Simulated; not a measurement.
Starting structure, CO put at a top Ru site (Ru, Fm-3m (No. 225), (1 1 1) face):

```yaml
crystal:
  lattice:
    - [2.66498, 0.00000, 0.00000]
    - [-1.33249, 2.30794, 0.00000]
    - [0.00000, 0.00000, 26.67784]
  atoms:
    - { symbol: Ru, position: [0.66667, 0.33333, 0.31862] }
    - { symbol: Ru, position: [0.33333, 0.66667, 0.40018] }
    - { symbol: Ru, position: [0.00000, 0.00000, 0.48172] }
    - { symbol: Ru, position: [0.66667, 0.33333, 0.56017] }
    - { symbol: C, position: [0.66667, 0.33333, 0.64563] }
    - { symbol: O, position: [0.66667, 0.33333, 0.68874] }
```

These are results of DFT PBEsol, scalar-relativistic, plane waves, PAW, not measurements. Cutoff 420 eV; k points 12×12×1 on the computed 6-atom cell (Γ-centred); Gaussian smearing, width 0.10 eV; no spin polarisation. A dipole correction removes the field between periodic images along c.

Atoms 1, 2 (counted from 1) are held. The cell is fixed. Force threshold 0.03 eV/Å.

Q: Where does it end?

A: The energy falls by 0.733 eV in 6 steps, to:

```xyz
6
Lattice="2.6650 0.0000 0.0000 -1.3325 2.3079 0.0000 0.0000 0.0000 26.6778" Properties=species:S:1:pos:R:3 pbc="T T T"
Ru    1.3325    0.7693    8.5000
Ru    0.0000    1.5386   10.6759
Ru    0.0000    0.0000   12.8624
Ru    1.3325    0.7693   15.0201
C     1.3325    0.7693   16.9000
O     1.3325    0.7693   18.0497
```

The end is the local minimum or symmetric point that this start leads to. The slab is only 6.5 Å thick, so the energy isn't converged with thickness.

The reference crystal is the fcc form of Ru, which isn't its usual structure.

Wall time of the runs: PBEsol cell relaxation, 11 s; PBEsol relaxation (2 runs, 4 to 6 atoms), 41 to 92 s each. They ran on one thread (processor not recorded). Launch command of the longest: `dft run input.yaml --threads 1 --pin off --max-ram 3072MiB --backend cpu --events-out ev --progress --plain --runs-dir out`. This isn't a like-for-like benchmark. The program was a development build.
